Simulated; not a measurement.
The system is CrTe2.

```
CELL_PARAMETERS angstrom
3.86326 0.00000 0.00000
-1.93163 3.34568 0.00000
0.00000 0.00000 6.19955
ATOMIC_POSITIONS crystal
Te 0.66667 0.33333 0.74788
Te 0.33333 0.66667 0.25212
Cr 0.00000 0.00000 0.50000
```

The cell is a database's computed one.

```yaml
Program: an electronic-structure code
Task: relaxation of cell and atoms
Functional: BLYP
Dispersion: D3(BJ)
Potentials_or_basis: built-in PAW
Cutoff: "420 eV (not typed: the program's choice for these potentials)"
k_mesh: 8 × 8 × 5
Occupations: fermi-dirac, width 0.05 eV
Spin: collinear spin, ferromagnetic start
Starting_moments: "[0.0, 0.0, 3.0] μB"
```

At the start: volume 26.71 Å³/atom.

Problem. How do energy, volume and symmetry change on relaxing?

Solution. It ends after 6 steps and the volume is 24.13 Å³/atom (-9.7 %); space group P-3m1 (No. 164, to 0.05 Å); moment 2.40 μB per cell.

Step by step:
```tsv
step	energy change (eV)	largest force (eV/Å)	volume (Å³)
1	0.0000	0.1756	80.13
2	-0.0510	0.7042	70.26
3	-0.1055	0.1102	72.02
4	-0.1088	0.0180	72.27
5	-0.1088	0.0014	72.39
6	-0.1072	0.0015	72.39
```

Final structure:
```
Te Cr
1.0
     3.77156    0.00000    0.00000
    -1.88578    3.26626    0.00000
     0.00000    0.00000    5.87670
Te Cr
2 1
Direct
  0.66667 0.33333 0.76383
  0.33333 0.66667 0.23617
  0.00000 0.00000 0.50000
```

Caveat: the plane-wave basis is chosen anew once the cell has moved, so the energies of steps on either side of that aren't comparable; a cell with one magnetic atom can't hold antiferromagnetic order, which such compounds often take; the PAW data sets come from PBE, with cores solved anew for the run's functional, which leaves a small shift of forces and pressure.

Time and hardware: the BLYP+D3(BJ) cell relaxation behind this (3 atoms in its input) took 42 s of wall time on 2 threads of Intel Xeon Platinum 8175M (Skylake/Cascade Lake), with a peak memory of 0.58 GiB. Launch command: `dft run input.yaml --threads 2 --pin off --max-ram 5632MiB --backend cpu --events-out ev --progress --plain --runs-dir out`. The host was shared, and the program was a development build.
